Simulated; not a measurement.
Run this with the DFT code, driven from Python and show what comes out.

`sns.extxyz`
```text
4
Lattice="2.074 -5.74 0.0 2.074 5.74 0.0 0.0 0.0 4.177" Properties=species:S:1:pos:R:3 pbc="T T T"
Sn    2.07400000   -4.36240000    1.04425000
Sn    2.07400000    4.36240000    3.13275000
S     2.07400000   -1.73348000    1.04425000
S     2.07400000    1.73348000    3.13275000
```

The script, `elastic.py`:
```python
from dataclasses import replace

import dft as az
import numpy as np


def main() -> None:
    xtal = az.Crystal.from_extxyz("sns.extxyz")

    model = xtal.calculation()
    model = model.functional("pbesol")
    model = model.pseudopotentials("paw")
    model = model.occupations("fixed")
    model = model.kpoints(6, 6, 6)
    rest = model.relax(cell=True).run(threads=1).lattice
    relaxed = az.Crystal(lattice=az.Lattice.of(rest.cell_ang))
    for site in rest.sites:
        relaxed = relaxed.atom(site.symbol, site.position_frac)
    model = replace(model, crystal=relaxed)
    print("relaxed volume {:.3f} A^3".format(abs(np.linalg.det(rest.cell_ang))))
    res = model.elastic("clamped_ion", amplitude=0.003).run(threads=1)
    elastic = res.elastic

    print("C_ij (GPa), Voigt order xx yy zz yz xz xy")
    for row in elastic.c_gpa:
        print(" ".join(f"{value:8.1f}" for value in row))
    print("smallest eigenvalue of C:", round(elastic.stability.min_eigenvalue_gpa, 1), "GPa; tensor positive definite:", elastic.stability.min_eigenvalue_gpa > 0)
    if elastic.stability.min_eigenvalue_gpa > 0:
        m = elastic.moduli
        print(f"K = {m.k_hill_gpa:.1f}, G = {m.g_hill_gpa:.1f}, E = {m.youngs_gpa:.1f} GPa, Poisson ratio {m.poisson:.3f}, K/G = {m.k_hill_gpa / m.g_hill_gpa:.2f}")
        S = np.linalg.inv(elastic.c_gpa)
        print("Young modulus along x, y, z (GPa):", np.round(1 / np.diag(S)[:3], 1))
        print("linear compressibility along x, y, z (1/TPa):", np.round(1000 * S[:3, :3].sum(axis=1), 2))


if __name__ == "__main__":
    main()
```

Output of `python elastic.py`:
```text
DeckWarning: basis.ecutwfc = 420 eV, auto-derived from the records' recommended cutoffs: set by Sn (normal level)
relaxed volume 92.283 A^3
C_ij (GPa), Voigt order xx yy zz yz xz xy
   109.0     24.3     58.0      0.0      0.0      0.0
    24.3    148.6     24.9      0.0      0.0      0.0
    58.0     24.9    102.8      0.0      0.0      0.0
     0.0      0.0      0.0     26.8      0.0      0.0
     0.0      0.0      0.0      0.0     66.9      0.0
     0.0      0.0      0.0      0.0      0.0     27.9
smallest eigenvalue of C: 26.8 GPa; tensor positive definite: True
K = 63.8, G = 37.6, E = 94.4 GPa, Poisson ratio 0.254, K/G = 1.70
Young modulus along x, y, z (GPa): [ 75.5 141.2  70.9]
linear compressibility along x, y, z (1/TPa): [5.05 4.95 5.68]
```
(Warnings from the package without file and line.)

Under fixed occupations the level called the Fermi level is the highest filled one on the SCF mesh; off the mesh a filled band can lie a little above it. A positive definite tensor excludes instabilities under uniform strain alone; phonons elsewhere in the zone can still be imaginary. Of the deposited cell: it was measured well above room temperature. This is a high-temperature or high-pressure form, not the ambient phase. These are clamped-ion constants: where atoms have free coordinates under strain, the relaxed-ion ones can be far smaller or negative, so this tensor doesn't settle whether the crystal is stable. The starting cell is as deposited in a crystallographic database; the results hold for this polymorph, which needn't be the stable one. The constants belong to the cell that was strained; where it wasn't relaxed first it may be under stress. Timing: 3.9 min on 1 thread of Arm Neoverse V1, with other jobs on the host, peak memory 0.56 GiB.
